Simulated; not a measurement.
# BaCo2As2 (I4/mmm): settings compared, part 3 of 3

The steps go on from the part before.

### 6 Relaxation of cell and atoms, PBE+D4, collinear spin, ferromagnetic start

Input file input.yaml:

```yaml
crystal:
  lattice:
    - [-2.0009678431, 2.0009678431, 6.1956056272]
    - [2.0009678431, -2.0009678431, 6.1956056272]
    - [2.0009678431, 2.0009678431, -6.1956056272]
  atoms:
    - { symbol: Ba, position: [0.0, 0.0, 0.0] }
    - { symbol: As, position: [0.34291812, 0.34291812, 0.0] }
    - { symbol: As, position: [0.65708188, 0.65708188, 0.0] }
    - { symbol: Co, position: [0.25, 0.75, 0.5], spin: 2.0 }
    - { symbol: Co, position: [0.75, 0.25, 0.5], spin: 2.0 }
hamiltonian:
  xc: pbe
  pseudopotentials: { kind: paw }
  dispersion: d4
magnetization:
  spin_polarized: true
kpoints:
  mp_grid: { grid: [7, 7, 7] }
scf:
  occupations: { method: fermi_dirac, width: 0.05 }
output:
  forces: true
  stress: true
  eigenvalues: true
  write_density: true
  write_potential: true
  elf: true
  volumetric_format: npy
relax:
  f_tol: 0.01
  max_steps: 40
  cell: { stress_tol: 0.05 }
```

Potentials or basis: built-in PAW.

The run is started by

```sh
$ dft run input.yaml --threads 2 --pin off --max-ram 5632MiB --backend cpu --events-out ev --progress --plain --runs-dir out
```

Log:

```text
Warning: RAYON_NUM_THREADS=2 ignored (pool sized by the plan → 2); use --threads N
basis.fft_grid_basis auto: the FFT boxes are laid along the combinations [[1, -1, 0], [0, 1, 0], [1, 0, 1]] of the cell's own vectors, 5.660, 6.811 and 4.002 Å long. The dense box has 40×48×27 points. Along the cell's own vectors, as sized, it would have 48×48×48, 2.13 times as many. Of the 16 symmetry operations that the crystal satisfies within crystal.symmetry.tolerance (time reversal apart; of a slab, those that keep its plane) the dense box along the cell's own vectors carries 16, and the one as laid loses 14 of those. basis.fft_grid_basis: typed keeps the cell's own vectors: state it where this run's energies or levels are differenced outside the engine with another run's, or held beside a run that keeps those vectors. Those combinations have planes normal to reciprocal vector 3, as the cell's own vectors have. Each planar average written beside output.write_density, output.write_potential has a row for each plane of the box: 27. The volumetric files lie along those combinations, not along the cell's own vectors: a cube or XSF file states them, and fields.json those of NumPy files.
Engine: dft, aarch64-unknown-linux-gnu
Pseudopotentials: kind: paw
Pseudopotential: Ba, paw, valence charge 10, recommended cutoff 420 eV (normal), Ba.paw
Pseudopotential: As, paw, valence charge 15, recommended cutoff 420 eV (normal), As.paw
Pseudopotential: Co, paw, valence charge 17, recommended cutoff 420 eV (normal), Co.paw
Functional definition: PBE
[... 302 lines left out ...]
--- Relaxed structure (11 steps of the walk, 10 accepted, 1 SCFs on fresh bases) ---
  F+E_penalty+E_count = -25919.11596381 eV   max|allowed force component| = 1.118e-3 eV/Å   (the final SCF, on the basis selected at the relaxed cell)
  cell:  # Å, volume = 94.4723 Å³
    - [-1.9186175274459285, 1.9186175274459285, 6.4160489311813915]
    - [1.9186175274459285, -1.9186175274459285, 6.4160489311813915]
    - [1.9186175274459285, 1.9186175274459285, -6.4160489311813915]
  atoms:
    - { symbol: Ba, position: [-1.154969307114895e-19, -1.1549693071148944e-19, 6.63410091808383e-35] }
    - { symbol: As, position: [0.35078145575470776, 0.35078145575470776, -1.2216317144775213e-35] }
    - { symbol: As, position: [0.6492185442452919, 0.6492185442452919, 6.091923452739187e-36] }
    - { symbol: Co, position: [0.24999999999999994, 0.7500000000000001, 0.5000000000000001] }
    - { symbol: Co, position: [0.7500000000000001, 0.24999999999999994, 0.5000000000000001] }
```

v_z.tsv:

```text
# z_ang	v_es[eV]	v_tot_up[eV]	v_tot_dn[eV]
# format = dft-planar-average/11
# xc	pbe
# density_cutoff_ev	1680
# datasets	Ba=:simpson_from_first_knot:soft	As=:simpson_from_first_knot:soft	Co=:simpson_from_first_knot:soft
# lattice	-1.918617527	1.918617527	6.416048931
# lattice	1.918617527	-1.918617527	6.416048931
# lattice	1.918617527	1.918617527	-6.416048931
# sites	5
# site	56	0.000000000	-0.000000000	-0.000000000
# site	33	-0.000000000	-0.000000000	4.501261969
# site	33	0.000000000	0.000000000	8.330835894
# site	27	1.918617527	-0.000000000	3.208024466
# site	27	-0.000000000	1.918617527	3.208024466
0.000000	8.014533e0	-3.611961e0	-3.611961e0
0.258007	7.971723e0	-3.624824e0	-3.624824e0
0.516014	7.859571e0	-3.639747e0	-3.639747e0
0.774022	7.720870e0	-3.612643e0	-3.612643e0
1.032029	7.588626e0	-3.536883e0	-3.536883e0
1.290036	7.471120e0	-3.445590e0	-3.445590e0
[... 19 lines left out ...]
6.450180	7.859571e0	-3.639747e0	-3.639747e0
6.708188	7.971723e0	-3.624824e0	-3.624824e0
```

Wall time 3.8 min (2 threads of Arm Neoverse V2, shared host); peak memory 0.66 GiB.

Results:

```yaml
Free_energy: -25919.1160 eV
Relaxed_volume: 18.89 Å³/atom
Relaxed_cell: a = 6.966 Å, b = 6.966 Å, c = 6.966 Å, α = 148.03°, β = 148.03°, γ = 45.85°
Space_group_after_relaxing_to_0.05_Å: I4/mmm (No. 139)
Energy_gained_by_relaxing: 15.5 meV/atom
Ionic_steps: 11
Pressure_after_relaxing: 0.0 GPa
Band_gap_on_the_k_mesh: none (metal or under the smearing width)
Net_moment: 0.00 μB per cell
Absolute_moment: 0.00 μB per cell
```

Step by step:
| step | energy change (eV) | largest force (eV/Å) | volume (Å³) |
| --- | --- | --- | --- |
| 1 | 0.0000 | 0.5584 | 99.23 |
| 2 | -0.0570 | 0.0670 | 94.11 |
| 3 | -0.0684 | 0.0348 | 95.31 |
| 4 | -0.0740 | 0.0311 | 95.54 |
| 5 | -0.0763 | 0.0088 | 95.25 |
| 6 | -0.0771 | 0.0032 | 94.94 |
| 7 | -0.0777 | 0.0106 | 94.66 |
| 8 | -0.0783 | 0.0125 | 94.35 |
| 9 | -0.0783 | 0.0026 | 94.43 |
| 10 | -0.0783 | 0.0013 | 94.47 |
| 11 | -0.0776 | 0.0011 | 94.47 |

Final structure:
```xyz
5
Lattice="-1.9186 1.9186 6.4160 1.9186 -1.9186 6.4160 1.9186 1.9186 -6.4160" Properties=species:S:1:pos:R:3 pbc="T T T"
Ba    0.0000    0.0000    0.0000
As    0.0000    0.0000    4.5013
As    0.0000    0.0000    8.3308
Co    1.9186    0.0000    3.2080
Co    0.0000    1.9186    3.2080
```

Levels at points of the mesh, in eV from the Fermi level:
Spin up:
```
           k point  band 33  band 34  band 35  band 36  band 37  band 38  band 39  band 40  band 41  band 42
(0.00, 0.00, 0.00)    -1.39    -0.81    -0.63    -0.63    -0.19     0.15     1.92     2.27     2.27     3.32
```
Spin down:
```
           k point  band 34  band 35  band 36  band 37  band 38  band 39  band 40  band 41
(0.00, 0.00, 0.00)    -0.81    -0.63    -0.63    -0.19     0.15     1.92     2.27     2.27
```

Caveat: the magnetic or orbital state may not be the lowest; the starting moments collapsed, and a magnetic state may lie lower; the plane-wave basis is chosen anew once the cell has moved, so the energies of steps on either side of that aren't comparable; pairwise dispersion overbinds metals, which lowers pressure and volume; the starting moments weren't kept.

### 7 The runs side by side

| task | cell | gap on the mesh (eV) | pressure (GPa) | moment (μB) | largest force (eV/Å) |
| --- | --- | --- | --- | --- | --- |
| single point | strained by -4 % | none | 5.2 | 1.20 | 0.89 |
| single point | strained by -2 % | none | 3.1 | 1.13 | 0.73 |
| relaxation of cell and atoms | relaxed | none | 0.0 | 0.90 | - |

Alike in all rows: level PBE; potentials or basis built-in PAW; spin collinear, ferromagnetic start; k mesh 7 × 7 × 7; cutoff (eV) 420; smearing fermi-dirac 0.05 eV.

Caveats: the plane-wave basis is chosen anew once the cell has moved, so the energies of steps on either side of that aren't comparable (some runs).

Total energies depend on the potentials used, so only differences within one code and one set of settings carry meaning.
